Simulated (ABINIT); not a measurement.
# BiTeBr (P3m1) in ABINIT: band structure with TB-mBJ

Aim: the band structure of BiTeBr with TB-mBJ.

All numbers are computed with ABINIT 10.8.3 (patched build); they aren't measurements. Logs are shortened: lines on timing, memory, paths and dates and some standing lists are left out, and cuts for length are marked. The log counts tension as positive stress, the text compression.

**What was measured.**

From “Strongly spin-orbit coupled two-dimensional electron gas emerging near the surface of polar semiconductors”, 2012, arxiv:1212.1552, for a bulk crystal of BiTeBr: band gap 0.6 eV (optical).

How close the calculation comes is told below.

**1. The crystal as given**

Symmetry: P3m1, No. 156, trigonal system. Conventional cell: a = 4.310 Å, b = 4.310 Å, c = 6.808 Å, α = 90.00°, β = 90.00°, γ = 120.00°. Around Bi (site symmetry 3m) lie 3 Te at 3.03 Å and 3 Br at 3.11 Å. Around Te (site symmetry 3m) lie 3 Bi at 3.03 Å. Br (site symmetry 3m) is surrounded by 3 Bi at 3.11 Å.

The cell is a database's computed one.

**2. Band structure, TB-mBJ**

File run.abi:

```
# Datasets: ground state, then fixed potential
ndtset 2

# Pseudopotentials
pp_dirpath "./"
pseudos "Bi.LDA_PW-JTH.xml, Te.LDA_PW-JTH.xml, Br.LDA_PW-JTH.xml"

# Structure
acell 8.1440112344 8.1440112344 12.8648269044
rprim
     1.0000000000     0.0000000000     0.0000000000
    -0.5000000000     0.8660254038     0.0000000000
     0.0000000000     0.0000000000     1.0000000000
ntypat 3
znucl 83 52 35
natom 3
typat 1 2 3
xred
     0.0000000000     0.0000000000     0.0061479500
     0.3333333333     0.6666666667     0.2609319900
     0.6666666667     0.3333333333     0.7329200600

# Plane-wave basis
ecut 979.609905 eV
pawecutdg 58.0

# Exchange and correlation
ixc -208012
usekden 1
pawxcdev 0

# Bands and occupations
occopt 3
tsmear 0.05 eV

# SCF cycle
nstep 100
diemix 0.3
optforces 0
optstress 0

# Output
iomode 3
prtwf 0
prteig 0
prtebands 0
enunit 1
prtden1 1
prtkden1 1

# Dataset 1
kptopt1 1
ngkpt1 6 6 3
nshiftk1 1
shiftk1 0.0 0.0 0.0
nband1 18
tolvrs1 1.0e-7

# Dataset 2: bands along G-M-K-G-A-L-H-A
iscf2 -2
getden2 1
getkden2 1
nband2 24
nbdbuf2 4
tolwfr2 1.0e-11
kptopt2 -7
ndivsm2 6
prteig2 1
kptbounds2
     0.0000000000     0.0000000000     0.0000000000
     0.5000000000     0.0000000000     0.0000000000
     0.3333333333     0.3333333333     0.0000000000
     0.0000000000     0.0000000000     0.0000000000
     0.0000000000     0.0000000000     0.5000000000
     0.5000000000     0.0000000000     0.5000000000
     0.3333333333     0.3333333333     0.5000000000
     0.0000000000     0.0000000000     0.5000000000
```

Potentials or basis: JTH PAW LDA v2.0.

Command:

```sh
$ mpirun --bind-to none -np 4 abinit run.abi > log 2>&1
```

run.abo:

```text
.Version 10.8.3 of ABINIT
 DATASET    1 : space group P3 m 1 (#156); Bravais hP (primitive hexag.)
================================================================================
 Values of the parameters that define the memory need for DATASET  1.
     intxc =       0    ionmov =       0      iscf =       7    lmnmax =      18
     lnmax =       6     mgfft =      72  mpssoang =       3    mqgrid =    4411
     natom =       3  nloc_mem =       2    nspden =       1   nspinor =       1
    nsppol =       1      nsym =       6    n1xccc =       1    ntypat =       3
    occopt =       3   xclevel =       2
       mpw =        7644          nfft =      145800          nkpt =          17
Pmy_natom=         1
 PAW method is used; the additional fine FFT grid is defined by:
   mgfftf=        90    nfftf =    324000
================================================================================
================================================================================

 DATASET    2 : space group P3 m 1 (#156); Bravais hP (primitive hexag.)
================================================================================
 Values of the parameters that define the memory need for DATASET  2.
     intxc =       0    ionmov =       0      iscf =      -2    lmnmax =      18
     lnmax =       6     mgfft =      72  mpssoang =       3    mqgrid =    4411
     natom =       3  nloc_mem =       2    nspden =       1   nspinor =       1
    nsppol =       1      nsym =       6    n1xccc =       1    ntypat =       3
    occopt =       3   xclevel =       2
       mpw =        7648          nfft =      145800          nkpt =          67
Pmy_natom=         1
 PAW method is used; the additional fine FFT grid is defined by:
   mgfftf=        90    nfftf =    324000
================================================================================
================================================================================

--------------------------------------------------------------------------------
------------- Echo of variables that govern the present computation ------------
--------------------------------------------------------------------------------
 -outvars: echo values of preprocessed input variables --------
            acell      8.1440112344E+00  8.1440112344E+00  1.2864826904E+01 Bohr
              amu      2.08980370E+02  1.27600000E+02  7.99040000E+01
           diemix      3.00000000E-01
             ecut      3.60000000E+01 Hartree
           enunit           1
           getden1          0
           getden2          1
          getkden1          0
          getkden2          1
             iscf1          7
             iscf2         -2
                       outvar_i_n : Printing only first  50 k-points.
              ixc     -208012
           jdtset        1    2
                       outvar_i_n : Printing only first  50 k-points.
           kptopt1          1
           kptopt2         -7
         kptrlatt        6    0    0      0    6    0      0    0    3
          kptrlen1     3.85944807E+01
          kptrlen2     3.00000000E+01
            natom           3
            nband1         18
            nband2         24
           nbdbuf1          0
           nbdbuf2          4
           ndtset           2
           ndivsm1          0
           ndivsm2          6
            ngfft          45      45      72
          ngfftdg          60      60      90
             nkpt1         17
             nkpt2         67
            nstep         100
             nsym           6
           ntypat           3
           occopt           3
        optforces           0
        optstress           0
        pawecutdg      5.80000000E+01 Hartree
         pawxcdev           0
        prtebands           0
           prteig1          0
           prteig2          1
          prtkden           1
[... 807 lines left out ...]
  8.11E-12  5.94E-12  7.26E-12  6.21E-12  7.19E-11  6.91E-11  4.30E-08  1.18E-05
 -8.9355E-01 -8.9353E-01 -8.9276E-01 -8.9267E-01 -8.9266E-01 -5.7070E-01
 -4.7626E-01 -3.3010E-01 -1.3189E-01 -1.1469E-01 -1.1441E-01 -6.9326E-02
 -6.4408E-02 -4.1133E-02  2.7829E-02  5.1748E-02  5.1936E-02  2.2176E-01
  2.4005E-01  2.4693E-01  2.7979E-01  3.0591E-01  3.3068E-01  3.4964E-01
 Non-SCF case, kpt   67 (  0.00000  0.00000  0.50000), residuals and eigenvalues=
  3.84E-12  7.43E-12  5.74E-12  3.87E-13  6.21E-12  8.44E-12  4.54E-12  3.29E-12
  8.37E-12  3.48E-13  5.61E-12  6.48E-12  6.93E-12  7.52E-12  5.37E-12  5.56E-12
  8.37E-12  8.95E-12  2.81E-12  9.59E-12  4.74E-11  1.14E-09  5.85E-08  6.40E-09
 -8.9354E-01 -8.9354E-01 -8.9276E-01 -8.9266E-01 -8.9266E-01 -5.7090E-01
 -4.7679E-01 -3.2949E-01 -1.3186E-01 -1.1389E-01 -1.1389E-01 -6.3503E-02
 -6.3503E-02 -4.2107E-02  2.4107E-02  5.0241E-02  5.0241E-02  2.2059E-01
  2.4579E-01  2.4579E-01  2.7606E-01  3.0449E-01  3.3893E-01  3.5116E-01

Result for kinetic energy density :

--------------------------------------------------------------------------------
 Total kinetic energy density [Ha/Bohr^3]
)     Maximum=    4.4079E-01  at reduced coord.    0.6667    0.3333    0.7333
)     Minimum=    2.1375E-04  at reduced coord.    0.0000    0.0000    0.5333
   Integrated=    1.1862E+01
--------------------------------------------------------------------------------

--- !ResultsGS
iteration_state: {dtset: 2, }
comment   : Summary of ground state results
lattice_vectors:
- [  8.1440112,   0.0000000,   0.0000000, ]
- [ -4.0720056,   7.0529206,   0.0000000, ]
- [  0.0000000,   0.0000000,  12.8648269, ]
lattice_lengths: [   8.14401,    8.14401,   12.86483, ]
lattice_angles: [ 90.000,  90.000, 120.000, ] # degrees, (23, 13, 12)
lattice_volume:   7.3894363E+02
convergence: {deltae:  0.000E+00, res2:  0.000E+00, residm:  9.998E-12, diffor:  0.000E+00, }
etotal    :  -7.58121405E+01
entropy   :   0.00000000E+00
fermie    :  -8.28298361E-03
cartesian_stress_tensor: null
pressure_GPa: null
xred      :
- [  0.0000E+00,   0.0000E+00,   6.1480E-03, Bi]
- [  3.3333E-01,   6.6667E-01,   2.6093E-01, Te]
- [  6.6667E-01,   3.3333E-01,   7.3292E-01, Br]
cartesian_forces: null
force_length_stats: {min: null, max: null, mean: null, }
...

 Integrated electronic density in atomic spheres:
 ------------------------------------------------
 Atom  Sphere_radius  Integrated_density
    1        2.41231         12.02279626
    2        2.31107          3.11851578
    3        2.20919          4.98988507

================================================================================

 ----iterations are completed or convergence reached----

 Mean square residual over all n,k,spin=   61.066E-13; max=  99.982E-13
 reduced coordinates (array xred) for    3 atoms
       0.000000000000      0.000000000000      0.006147950000
       0.333333333333      0.666666666667      0.260931990000
       0.666666666667      0.333333333333      0.732920060000

 cartesian coordinates (angstrom) at end:
    1      0.00000000000000     0.00000000000000     0.04185384933963
    2     -0.00000000000000     2.48816323915189     1.77636581256349
    3      2.15481257382940     1.24408161957595     4.98955355349868
 length scales=  8.144011234400  8.144011234400 12.864826904400 bohr
              =  4.309625147659  4.309625147659  6.807773215402 angstroms
 Eigenvalues (   eV  ) for nkpt=  67  k points:
 kpt#   1, nband= 24, wtk=  1.00000, kpt=  0.0000  0.0000  0.0000 (reduced coord)
 -24.31443  -24.31443  -24.29339  -24.29063  -24.29063  -15.55530  -12.88755   -9.15047
  -3.08348   -3.08348   -3.04896   -1.79523   -1.79523   -1.71646    0.89580    1.52627
   1.52627    6.27518    6.87408    7.05148    7.05148    7.57876    8.29615    8.29615
 kpt#   2, nband= 24, wtk=  1.00000, kpt=  0.0455  0.0000  0.0000 (reduced coord)
 -24.31469  -24.31429  -24.29325  -24.29072  -24.29055  -15.54909  -12.87373   -9.16173
  -3.24256   -3.10292   -3.00664   -1.84752   -1.80715   -1.64923    0.97659    1.49678
   1.55344    6.35693    6.75246    6.91259    7.05869    7.68348    8.30609    8.47148
 kpt#   3, nband= 24, wtk=  1.00000, kpt=  0.0909  0.0000  0.0000 (reduced coord)
 -24.31537  -24.31384  -24.29284  -24.29088  -24.29024  -15.53085  -12.83241   -9.19661
  -3.49309   -3.15875   -3.06909   -1.93798   -1.84049   -1.52839    1.14203    1.47565
   1.62863    6.28917    6.61572    6.93484    7.08565    7.71947    8.36196    8.87567
 kpt#   4, nband= 24, wtk=  1.00000, kpt=  0.1364  0.0000  0.0000 (reduced coord)
 -24.31647  -24.31318  -24.29242  -24.29084  -24.28972  -15.50185  -12.76410   -9.25800
  -3.77287   -3.24413   -3.21945   -2.03285   -1.88930   -1.42413    1.16792    1.67070
   1.73540    5.92218    6.64591    7.14907    7.19361    7.79684    8.49882    9.02028
 kpt#   5, nband= 24, wtk=  1.00000, kpt=  0.1818  0.0000  0.0000 (reduced coord)
[... 237 lines left out ...]
  -3.62758   -3.30025   -3.23343   -2.49843   -1.95235   -1.18012    1.16610    1.70166
   1.86114    5.92638    6.20791    6.97132    7.78976    8.17982    9.04219    9.55465
 kpt#  65, nband= 24, wtk=  1.00000, kpt=  0.0513  0.0513  0.5000 (reduced coord)
 -24.31531  -24.31389  -24.29279  -24.29090  -24.29023  -15.51290  -12.91683   -9.03215
  -3.59675   -3.18177   -3.16022   -2.20361   -1.82778   -1.12381    0.97636    1.53108
   1.56639    6.11199    6.23101    6.81382    7.77582    8.23497    8.98993    9.43047
 kpt#  66, nband= 24, wtk=  1.00000, kpt=  0.0256  0.0256  0.5000 (reduced coord)
 -24.31468  -24.31430  -24.29319  -24.29072  -24.29055  -15.52941  -12.95972   -8.98235
  -3.58897   -3.12080   -3.11324   -1.88645   -1.75263   -1.11929    0.75726    1.40814
   1.41324    6.03431    6.53200    6.71919    7.61349    8.32422    8.99839    9.51415
 kpt#  67, nband= 24, wtk=  1.00000, kpt=  0.0000  0.0000  0.5000 (reduced coord)
 -24.31445  -24.31445  -24.29333  -24.29065  -24.29065  -15.53503  -12.97407   -8.96580
  -3.58819   -3.09914   -3.09914   -1.72801   -1.72801   -1.14580    0.65598    1.36714
   1.36714    6.00250    6.68828    6.68828    7.51209    8.28551    9.22266    9.55546

== END DATASET(S) ==============================================================
================================================================================

 -outvars: echo values of variables after computation  --------
            acell      8.1440112344E+00  8.1440112344E+00  1.2864826904E+01 Bohr
           etotal1    -7.5812140460E+01
            fcart1     9.9999999999E+99  9.9999999999E+99  9.9999999999E+99
                       9.9999999999E+99  9.9999999999E+99  9.9999999999E+99
                       9.9999999999E+99  9.9999999999E+99  9.9999999999E+99
            rprim      1.0000000000E+00  0.0000000000E+00  0.0000000000E+00
                      -5.0000000000E-01  8.6602540380E-01  0.0000000000E+00
                       0.0000000000E+00  0.0000000000E+00  1.0000000000E+00
           strten1     9.9999999999E+99  9.9999999999E+99  9.9999999999E+99
                       9.9999999999E+99  9.9999999999E+99  9.9999999999E+99
           xangst      0.0000000000E+00  0.0000000000E+00  4.1853849340E-02
                      -7.9744084441E-17  2.4881632392E+00  1.7763658126E+00
                       2.1548125738E+00  1.2440816196E+00  4.9895535535E+00
             xred      0.0000000000E+00  0.0000000000E+00  6.1479500000E-03
                       3.3333333333E-01  6.6666666667E-01  2.6093199000E-01
                       6.6666666667E-01  3.3333333333E-01  7.3292006000E-01
 Calculation completed.
```

Run time: 14 min. Hardware: 4 MPI ranks of Intel Xeon Platinum 8375C at 2.90GHz (Ice Lake), shared host; peak memory 1 GiB.

What came out:

- Band gap on the k mesh: 1.96 eV, indirect (least direct gap 1.99 eV)
- Band gap along the path: 1.77 eV, indirect (least direct gap 1.80 eV)
- Valence electrons inside the program's atomic spheres: Bi 12.02; Te 3.12; Br 4.99

Levels at the corners of the path, in eV from the valence-band top:
```tsv
point	band 11	band 12	band 13	band 14	band 15	band 16	band 17	band 18
Γ	-1.93	-0.68	-0.68	-0.60	2.01	2.65	2.65	7.39
M	-2.77	-1.85	-1.10	-0.64	2.41	3.31	4.25	5.62
K	-3.07	-2.06	-1.63	-0.98	3.55	4.21	4.24	7.34
Γ	-1.93	-0.68	-0.68	-0.60	2.01	2.65	2.65	7.39
A	-1.98	-0.61	-0.61	-0.03	1.77	2.49	2.49	7.12
L	-2.59	-1.36	-1.35	-1.16	2.91	3.33	3.68	6.14
H	-3.37	-1.38	-0.93	-0.54	2.70	3.53	3.84	8.03
A	-1.98	-0.61	-0.61	-0.03	1.77	2.49	2.49	7.12
```

Caveat: the constant c of TB-mBJ comes from the pseudo density here, which moves gaps by up to 0.3 eV between sets of potentials; the PAW data sets were made with another functional, which shifts forces and pressure a little; spin-orbit coupling is left out, which as a rule narrows the gap of such compounds by several tenths of an eV; the mesh misses the band edges, which the band path finds closer together.

**3. Comparison with measurements**

Step 2. Against the measured gap of BiTeBr, 0.6 eV (optical; quoted in “Strongly spin-orbit coupled two-dimensional electron gas emerging near the surface of polar semiconductors”, 2012, arxiv:1212.1552), the calculated 1.77 eV is off by +1.17 eV. So large a miss can be the level of theory's own, or it may mean another phase, state or a wrong row. Spin-orbit coupling on Bi, Br, Te is left out. The value is that of TB-mBJ, without temperature or zero-point motion. The cell is a database's relaxed one, not the measured one, which moves gaps too.
